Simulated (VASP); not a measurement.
Crystal: MgAl2C2.

```
Al Mg C
1.0
     3.37700    0.00000    0.00000
    -1.68850    2.92457    0.00000
     0.00000    0.00000    5.81700
Al Mg C
2 1 2
Direct
  0.66667 0.33333 0.62270
  0.33333 0.66667 0.37730
  0.00000 0.00000 0.00000
  0.66667 0.33333 0.26540
  0.33333 0.66667 0.73460
```

Base run:

- Program: VASP 6.6.1
- Functional: TB-mBJ
- Potentials or basis: VASP PAW PBE potentials, release 64 (Al, Mg, C)
- Cutoff: 520 eV
- k mesh: 7 × 7 × 4
- Occupations: fermi-dirac, width 0.05 eV
- Spin: no spin polarisation

Its results: band gap on the k mesh 2.42 eV, indirect (least direct gap 3.34 eV).

Task: The run is repeated on the same cell with these changes: functional from TB-mBJ to r2SCAN. What comes out?

Result: Band gap on the k mesh 2.06 eV, indirect (least direct gap 3.01 eV).

A k mesh can miss the band edges.

Time and hardware: of two timed runs behind this (inputs of 5 atoms), the shorter took 2.6 min of wall time and the longer 4.4 min, on one MPI rank of Intel Xeon Platinum 8488C (Sapphire Rapids). The hosts were shared with other jobs.
